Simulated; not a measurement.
# MgGaBO₄: field gradients at two levels of theory

Cell: a computed structure from the Materials Project (it need not be an observed phase), atoms as given.

Space group Pnma (No. 62); a = 9.3156, b = 3.1136, c = 9.4003 Å.

```
site  Wyckoff  site symmetry       x       y       z
  Mg       4c            .m.  0.6039  0.2500  0.8127
  Ga       4c            .m.  0.6154  0.2500  0.4298
   B       4c            .m.  0.6637  0.2500  0.1271
 O13       4c            .m.  0.0080  0.2500  0.8856
 O17       4c            .m.  0.5200  0.2500  0.1292
 O21       4c            .m.  0.7408  0.2500  0.9969
 O25       4c            .m.  0.7416  0.2500  0.2560
```

One atom of each set is listed.

First run. The numbers come from a DFT calculation (PBE, plane waves and PAW, scalar-relativistic, 420 eV cutoff, Γ-centred 3×7×3 k-points, Fermi–Dirac smearing 0.02 eV).

```
site  V_zz (10²¹ V/m²)     η
  Mg              0.70  0.25
  Ga              5.00  0.29
   B              2.67  0.35
 O13             -3.86  0.13
 O17             -8.41  0.42
 O21             -7.63  0.47
 O25              5.71  0.04
```

Second run. The same atoms and settings, except that the functional is r2SCAN and the cutoff is 500 eV.

**Question.** What does the second run give?

**Answer.** 

```
site   V_zz     η  change of V_zz
  Mg   0.67  0.31           -0.03
  Ga   4.98  0.31           -0.02
   B   2.80  0.35           +0.13
 O13  -3.98  0.12           -0.12
 O17  -8.55  0.43           -0.14
 O21  -7.76  0.45           -0.13
 O25   5.76  0.07           +0.05
```

The largest change of V_zz is on O17, from -8.41 to -8.55. In per cent, |V_zz| changes by -4 on Mg, 0 on Ga, +5 on B, +1 to +3 on O (all sites that start above 0.5).

For the second run: At this cell the r2SCAN pressure is -7 GPa, so with r2SCAN the cell would shrink if it were relaxed. The entry's cell may itself be off. The largest force is 0.3 eV/Å, so the atoms aren't at the calculated equilibrium and relaxing them would move these values.

Timing: of two timed runs behind this (inputs of 28 atoms), the shorter took 83 s of wall time and the longer 2.2 min, on one thread of Arm Neoverse V1. Launch command: `dft run input.yaml --threads 1 --pin off --max-ram 2560MiB --backend cpu --events-out ev --progress --plain --runs-dir out`. The hosts were shared, so the times are rough. The program was a development build.
